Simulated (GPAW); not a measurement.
# MnPd (Pm-3m) in GPAW: notebook

Runs on MnPd. Level: LDA+U. Tasks: single point.

Program: GPAW 26.7.0. These are calculated values, not measurements. Logs are shortened: lines on timing, memory, paths and dates and some standing lists are left out, and cuts for length are marked. The log counts tension as positive stress, the text compression.

### 1 Starting point

Symmetry: Pm-3m, No. 221, cubic system. The conventional cell has a = 3.110 Å, b = 3.110 Å, c = 3.110 Å, α = 90.00°, β = 90.00°, γ = 90.00°. Pd (site symmetry m-3m) is surrounded by 8 Mn at 2.69 Å. Mn (site symmetry m-3m) has 8 Pd at 2.69 Å as nearest neighbours.

The cell comes from a database or a generator and needn't be the stable form of this composition.

### 2 Single point, LDA+U, collinear spin, ferromagnetic start

The input, run.py:

```python
from ase.dft.bandgap import bandgap
from ase.io import read, write
from ase.units import GPa
from gpaw import GPAW, PW

atoms = read('POSCAR')
atoms.set_initial_magnetic_moments([0.0, 4.0])

calc = GPAW(mode=PW(600),
            xc='LDA',
            kpts={'size': (9, 9, 9), 'gamma': True},
            occupations={'name': 'fermi-dirac', 'width': 0.05},
            setups={'Pd': ':d,3.0'},
            nbands=29,
            convergence={'density': 1e-05, 'energy': 1e-05},
            maxiter=150,
            txt='gpaw.txt')
atoms.calc = calc
energy = atoms.get_potential_energy()
forces = atoms.get_forces()
stress = atoms.get_stress()
calc.write('gs.gpw')
write('result.traj', atoms)
print(f'Energy: {energy:.6f} eV')
print('Forces (eV/A):')
print(forces.round(4))
print('Stress (GPa):', (stress / GPa).round(3))
print('Moments:', calc.get_magnetic_moments().round(3))
print('Fermi level:', round(calc.get_fermi_level(), 4), 'eV')
print(f'Gap: {bandgap(calc)[0]:.4f} eV, direct: {bandgap(calc, direct=True)[0]:.4f} eV')
```

The input, POSCAR:

```
MnPd
1.0
    3.1101250800      0.0000000000      0.0000000000
    0.0000000000      3.1101250800      0.0000000000
    0.0000000000      0.0000000000      3.1101250800
Pd Mn
1 1
Direct
    0.5000000000      0.5000000000      0.5000000000
    0.0000000000      0.0000000000      0.0000000000
```

Potentials or basis: the program's PAW data sets (release 1.2.1) made for this functional, pw.

Command:

```console
> OMP_NUM_THREADS=1 python run.py
```

gpaw.txt:

```text
__  _  _
 | _ |_)|_||  |
 |__||  | ||/\| - 26.7.0

Input parameters:
  mode=PW(ecut=600.0),
  convergence={'density': 1e-05, 'energy': 1e-05},
  kpts=MonkhorstPack(size=(9, 9, 9), gamma=True),
  maxiter=150,
  nbands=29,
  occupations=Occupations(name='fermi-dirac', width=0.05),
  setups={'Pd': ':d,3.0'},
  xc=XC(name='LDA')

Diagonalizing LCAO Hamiltonian
Converting LCAO to pw mode
   .-------.
  /|       |
 * |       |
 | |  Pd   |
 | .-------.
 |/       /
 Mn------*

Atoms  # Å, Bohr magnetons
|   | symbol |        x |        y |        z |    initial magnetic moments |
|---|--------|----------|----------|----------|-----------------------------|
| 0 |     Pd | 1.555063 | 1.555063 | 1.555063 | ( 0.0000,  0.0000,  0.0000) |
| 1 |     Mn | 0.000000 | 0.000000 | 0.000000 | ( 0.0000,  0.0000,  4.0000) |

Unit cell  # Å
| periodic |        x |        y |        z |  lengths |    angles |
|----------|----------|----------|----------|----------|-----------|
|      yes | 3.110125 | 0.000000 | 0.000000 | 3.110125 | 90.000000 |
|      yes | 0.000000 | 3.110125 | 0.000000 | 3.110125 | 90.000000 |
|      yes | 0.000000 | 0.000000 | 3.110125 | 3.110125 | 90.000000 |

Number of symmetries: 48
Symmetry operations  # r_c * U_cc + t_c -> r_c
|    | kind |            matrix            |
|----|------|------------------------------|
|  0 |  E   |  1, 0, 0,  0, 1, 0,  0, 0, 1 |
|  1 |  σ   |  1, 0, 0,  0, 1, 0,  0, 0,-1 |
|  2 |  σ   |  1, 0, 0,  0, 0, 1,  0, 1, 0 |
|  3 |  C4  |  1, 0, 0,  0, 0, 1,  0,-1, 0 |
|  4 |  C4  |  1, 0, 0,  0, 0,-1,  0, 1, 0 |
|  5 |  σ   |  1, 0, 0,  0, 0,-1,  0,-1, 0 |
|  6 |  σ   |  1, 0, 0,  0,-1, 0,  0, 0, 1 |
|  7 |  C2  |  1, 0, 0,  0,-1, 0,  0, 0,-1 |
|  8 |  σ   |  0, 1, 0,  1, 0, 0,  0, 0, 1 |
|  9 |  C2  |  0, 1, 0,  1, 0, 0,  0, 0,-1 |
| 10 |  C3  |  0, 1, 0,  0, 0, 1,  1, 0, 0 |
| 11 |  S6  |  0, 1, 0,  0, 0, 1, -1, 0, 0 |
| 12 |  S6  |  0, 1, 0,  0, 0,-1,  1, 0, 0 |
| 13 |  C3  |  0, 1, 0,  0, 0,-1, -1, 0, 0 |
| 14 |  C4  |  0, 1, 0, -1, 0, 0,  0, 0, 1 |
| 15 |  S4  |  0, 1, 0, -1, 0, 0,  0, 0,-1 |
| 16 |  C3  |  0, 0, 1,  1, 0, 0,  0, 1, 0 |
| 17 |  S6  |  0, 0, 1,  1, 0, 0,  0,-1, 0 |
| 18 |  σ   |  0, 0, 1,  0, 1, 0,  1, 0, 0 |
| 19 |  C4  |  0, 0, 1,  0, 1, 0, -1, 0, 0 |
| 20 |  C2  |  0, 0, 1,  0,-1, 0,  1, 0, 0 |
| 21 |  S4  |  0, 0, 1,  0,-1, 0, -1, 0, 0 |
| 22 |  S6  |  0, 0, 1, -1, 0, 0,  0, 1, 0 |
| 23 |  C3  |  0, 0, 1, -1, 0, 0,  0,-1, 0 |
| 24 |  S6  |  0, 0,-1,  1, 0, 0,  0, 1, 0 |
| 25 |  C3  |  0, 0,-1,  1, 0, 0,  0,-1, 0 |
| 26 |  C4  |  0, 0,-1,  0, 1, 0,  1, 0, 0 |
| 27 |  σ   |  0, 0,-1,  0, 1, 0, -1, 0, 0 |
| 28 |  S4  |  0, 0,-1,  0,-1, 0,  1, 0, 0 |
| 29 |  C2  |  0, 0,-1,  0,-1, 0, -1, 0, 0 |
| 30 |  C3  |  0, 0,-1, -1, 0, 0,  0, 1, 0 |
| 31 |  S6  |  0, 0,-1, -1, 0, 0,  0,-1, 0 |
| 32 |  C4  |  0,-1, 0,  1, 0, 0,  0, 0, 1 |
| 33 |  S4  |  0,-1, 0,  1, 0, 0,  0, 0,-1 |
| 34 |  S6  |  0,-1, 0,  0, 0, 1,  1, 0, 0 |
| 35 |  C3  |  0,-1, 0,  0, 0, 1, -1, 0, 0 |
| 36 |  C3  |  0,-1, 0,  0, 0,-1,  1, 0, 0 |
| 37 |  S6  |  0,-1, 0,  0, 0,-1, -1, 0, 0 |
| 38 |  σ   |  0,-1, 0, -1, 0, 0,  0, 0, 1 |
| 39 |  C2  |  0,-1, 0, -1, 0, 0,  0, 0,-1 |
| 40 |  σ   | -1, 0, 0,  0, 1, 0,  0, 0, 1 |
| 41 |  C2  | -1, 0, 0,  0, 1, 0,  0, 0,-1 |
| 42 |  C2  | -1, 0, 0,  0, 0, 1,  0, 1, 0 |
| 43 |  S4  | -1, 0, 0,  0, 0, 1,  0,-1, 0 |
| 44 |  S4  | -1, 0, 0,  0, 0,-1,  0, 1, 0 |
| 45 |  C2  | -1, 0, 0,  0, 0,-1,  0,-1, 0 |
| 46 |  C2  | -1, 0, 0,  0,-1, 0,  0, 0, 1 |
| 47 |  i   | -1, 0, 0,  0,-1, 0,  0, 0,-1 |

BZ-sampling:
  Number of BZ points: 729
  Number of IBZ points: 35

  Monkhorst-Pack size: [9, 9, 9]
  Monkhorst-Pack shift: [0, 0, 0]

K-points  # in reciprocal-cell coordinates
|     |                                coordinates |     weight |
|-----|--------------------------------------------|------------|
|   0 | (  0.00000000,   0.00000000,   0.00000000) | 0.00137174 |
|   1 | (  0.11111111,   0.00000000,   0.00000000) | 0.00823045 |
|   2 | (  0.11111111,   0.11111111,   0.00000000) | 0.01646091 |
|   3 | (  0.11111111,   0.11111111,   0.11111111) | 0.01097394 |
|   4 | (  0.22222222,   0.00000000,   0.00000000) | 0.00823045 |
|   5 | (  0.22222222,   0.11111111,   0.00000000) | 0.03292181 |
|   6 | (  0.22222222,   0.11111111,   0.11111111) | 0.03292181 |
|   7 | (  0.22222222,   0.22222222,   0.00000000) | 0.01646091 |
|   8 | (  0.22222222,   0.22222222,   0.11111111) | 0.03292181 |
|   9 | (  0.22222222,   0.22222222,   0.22222222) | 0.01097394 |
| ... |                                            |            |
|  34 | (  0.44444444,   0.44444444,   0.44444444) | 0.01097394 |

Plane wave coefficients: 1021
Cutoff: 600.0 eV

Spin-components: 2 (collinear spins)
Bands:           29
Projectors:      12
Spin-degeneracy: 1
Datatype:        complex128

Parallelization:
  kpt:    1
  domain: 1
  band:   1

Density:
  Valence electrons: 31.0
  Components: 2
  Grid points: [18 18 18]
  Charge: 0.0  # |e|

Potential:
  Grid points: [18 18 18]

species:
  Pd:
    name:    Palladium
    Z:       46.0
    valence: 16
    core:    30
    charge:  0.0  # [|e|]
    Hubbard: {U: 3.0,  # eV
              l: 2,
              scale: True}
    compensation charges:
      type: gauss
      rc: 0.38  # [Å]
      lmax: 2
    cutoffs:
      filter: 2.38  # [Å]
      core: 2.28  # [Å]
    projectors
    | kind |    occ | energy [eV] | rcut [Å] |
    |------|--------|-------------|----------|
    |   5s |  0.000 |      -3.604 |    1.228 |
    |   4p |  6.000 |     -51.371 |    1.360 |
    |   5p |  0.000 |      -0.356 |    1.360 |
    |   4d | 10.000 |      -4.308 |    1.228 |
    |    s |        |      23.607 |    1.228 |
    |    d |        |      22.904 |    1.228 |

    Using partial waves for Pd as LCAO basis

  Mn:
    name:    Manganese
    Z:       25.0
    valence: 15
    core:    10
    charge:  0.0  # [|e|]
    compensation charges:
      type: gauss
      rc: 0.38  # [Å]
      lmax: 2
    cutoffs:
      filter: 2.14  # [Å]
      core: 0.86  # [Å]
    projectors
    | kind |    occ | energy [eV] | rcut [Å] |
    |------|--------|-------------|----------|
    |   3s |  2.000 |     -85.387 |    1.275 |
    |   4s |  2.000 |      -5.282 |    1.275 |
    |   3p |  6.000 |     -54.493 |    1.281 |
    |   4p |  0.000 |      -1.471 |    1.281 |
    |   3d |  5.000 |      -7.009 |    1.138 |
    |    d |        |      20.203 |    1.138 |

    Using partial waves for Mn as LCAO basis

Reference energy: -168553.550072  # eV

eigensolver:
  PPCG
  Converge bands: occupied
  niter=2

density mixing:
  MSR1-Mixer
  Pratt-step length: 0.05
  Maximum mixing coefficient: 0.75
  Old densities: 10
  SVD Regularization: 0.005
  Good broyden scale: 1.0
  Trust region scale: 1.0
  Backstep threshold: 4.0
  History deletion threshold: 6.0
  Fourier metric: weight=20.0, sigma=0.015

occupation numbers:
  Fermi-Dirac:
    width: 0.0500  # eV

poisson solver:
  ecut: 4800.0  # eV

xc functional:
  name: None

convergence criteria:
- Maximum integral of absolute [dens]ity change: 1e-05 electrons / valence electron
- Maximum [total energy] change in last 3 cyles: 1e-05 eV / valence electron
- Maximum integral of absolute [eigenst]ate change: 4e-08 eV^2 / valence electron
maximum number of iterations: 150

SCF iterations
|iter     | |      energy | eigst |  dens |  magmom |
|---------|-|-------------|-------|-------|---------|
|iter:   1| |  -17.493847 | +0.09 |       |  +4.0037|
|iter:   2| |  -15.613408 | -2.05 | -0.76 |  +4.0015|
|iter:   3| |  -15.050830 | -2.34 | -1.09 |  +4.0485|
|iter:   4| |  -14.919009 | -2.23 | -1.36 |  +4.1358|
|iter:   5| |  -14.899911 | -3.90 | -1.70 |  +4.1764|
|iter:   6| |  -14.902122 | -3.33 | -1.85 |  +4.2840|
|iter:   7| |  -14.899920 | -4.08 | -2.11 |  +4.3382|
|iter:   8| |  -14.899683 | -5.29 | -2.65 |  +4.3324|
|iter:   9| |  -14.899720c| -5.87 | -3.09 |  +4.3347|
|iter:  10| |  -14.899707c| -7.34 | -3.80 |  +4.3359|
|iter:  11| |  -14.899703c| -8.02c| -4.11 |  +4.3362|
|iter:  12| |  -14.899702c| -8.25c| -4.67 |  +4.3363|
|iter:  13| |  -14.899702c| -8.69c| -5.08c|  +4.3364|

Converged in 13 steps
Energy contributions relative to reference atoms: (reference = -168553.550072)

Energy contributions:
  Kinetic:          11.167577
  Coulomb:         -12.700107
  Zero:             -0.160421
  External:          0.000000
  Xc:              -13.198647
  Entropy:          -0.016208
  Spinorbit:         0.000000
  ----------------------------
  Free energy:     -14.907806
  Extrapolated:    -14.899702

dipole moment: (-6.995320, -6.995320, -6.995320)  # |e|*Ang

Total magnetic moment: (0.000000, 0.000000, 4.336435)

Local magnetic moments
|        x |        y |        z |
|----------|----------|----------|
| 0.000000 | 0.000000 | 0.350252 |  # Pd   0
| 0.000000 | 0.000000 | 3.746306 |  # Mn   1

Fermi level: 8.188
Eigenvalues  # (at kpt = [0.000, 0.000, 0.000])
| band index |      eig [eV] | occ [0-1] |      eig [eV] | occ [0-1] |
|------------|---------------|-----------|---------------|-----------|
|          0 |       -72.202 |     1.000 |       -68.165 |     1.000 |
|        ... |               |           |               |           |
|          8 |         2.475 |     1.000 |         3.430 |     1.000 |
|          9 |         2.475 |     1.000 |         3.430 |     1.000 |
|         10 |         4.608 |     1.000 |         5.469 |     1.000 |
|         11 |         4.608 |     1.000 |         5.469 |     1.000 |
|         12 |         4.608 |     1.000 |         5.469 |     1.000 |
|         13 |         6.282 |     1.000 |         9.141 |     0.000 |
|         14 |         6.282 |     1.000 |         9.141 |     0.000 |
|         15 |         7.275 |     1.000 |        10.315 |     0.000 |
|         16 |         7.275 |     1.000 |        10.315 |     0.000 |
|         17 |         7.275 |     1.000 |        10.315 |     0.000 |
|         18 |        15.976 |     0.000 |        16.657 |     0.000 |
|         19 |        15.976 |     0.000 |        16.657 |     0.000 |
|         20 |        15.976 |     0.000 |        16.657 |     0.000 |
|         21 |        22.428 |     0.000 |        23.787 |     0.000 |
|         22 |        22.428 |     0.000 |        23.787 |     0.000 |
|        ... |               |           |               |           |
|         28 |        34.001 |     0.000 |        34.532 |     0.000 |

No gap
No difference between direct/indirect transitions

Forces  # eV/Ang
|        x |        y |        z |
|----------|----------|----------|
|  0.00000 |  0.00000 |  0.00000 |  # Pd   0
| -0.00000 | -0.00000 | -0.00000 |  # Mn   1

Stress tensor  # eV/Ang^3
|         x |         y |        z |
|-----------|-----------|----------|
|  0.072963 | -0.000000 | 0.000000 |
| -0.000000 |  0.072963 | 0.000000 |
|  0.000000 |  0.000000 | 0.072963 |

# Writing to gs.gpw (mode='')
```

Run time: 41 s. Hardware: 1 thread of Arm Neoverse V2, shared host; peak memory 0.18 GiB.

What came out:

```
Free energy            : -14.9078 eV
Pressure               : -11.7 GPa
Band gap on the k mesh : none (metal or under the smearing width)
Net moment             : 4.34 μB per cell
Site moments           : Pd +0.35; Mn +3.75 μB
```

Levels at points of the mesh, in eV from the Fermi level:
Spin up:
```
           k point  band 14  band 15  band 16  band 17  band 18  band 19  band 20  band 21  band 22  band 23
(0.00, 0.00, 0.00)    -1.91    -1.91    -0.91    -0.91    -0.91     7.79     7.79     7.79    14.24    14.24
```
Spin down:
```tsv
k point	band 10	band 11	band 12	band 13	band 14	band 15	band 16	band 17
(0.00, 0.00, 0.00)	-4.76	-2.72	-2.72	-2.72	0.95	0.95	2.13	2.13
```

Caveat: the U is typed as a test and isn't derived for this compound. The state reached can hang on the start; a lower one may exist.

(Part 1 of 2 ends here.)
